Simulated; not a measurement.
Runs of the program on In2Au. It takes space group Fm-3m (No. 225, cubic). Conventional cell: a = 6.502 Å, b = 6.502 Å, c = 6.502 Å, α = 90.00°, β = 90.00°, γ = 90.00°. Au (site symmetry m-3m) is surrounded by 8 In at 2.82 Å. Around In (site symmetry -43m) lie 4 Au at 2.82 Å.

```tsv
level	gap on the mesh (eV)	pressure (GPa)	relaxed volume (Å³/atom)
PBE+D4	none	0.0	24.00
RPBE+D3(BJ)	none	0.0	(a)
PBEsol+D4	none	0.0	22.84
PBEsol+D3(BJ)	none	0.0	22.40
```

Alike in all rows: task relaxation of cell and atoms; potentials or basis built-in PAW; no spin polarisation; cell relaxed; k mesh 7 × 7 × 7; cutoff (eV) 420; smearing fermi-dirac 0.05 eV.

Question: Estimate the missing entries.

Answer: (a) 20.17.

Caveats: the plane-wave basis is chosen anew once the cell has moved, so the energies of steps on either side of that aren't comparable; pairwise dispersion overbinds metals, which lowers pressure and volume; the PAW data sets come from PBE, with cores solved anew for the run's functional, which leaves a small shift of forces and pressure (some runs); the volume moved by -12 % from the deposited cell, more than functionals usually miss (some runs).

A k mesh can miss the band edges, and the runs leave out spin-orbit coupling on Au, In.

A gap of «none» marks a metal or a gap under the smearing width.

Wall time of the runs with 3 atoms in the input: PBEsol+D4 cell relaxation, 4.4 s; PBEsol+D3(BJ) cell relaxation, 5.2 s; RPBE+D3(BJ) cell relaxation, 5.5 s; PBE+D4 cell relaxation, 6.1 s. They ran on 2 threads of Arm Neoverse V2. This isn't a like-for-like benchmark. The hosts were shared with other jobs. The program was a development build.
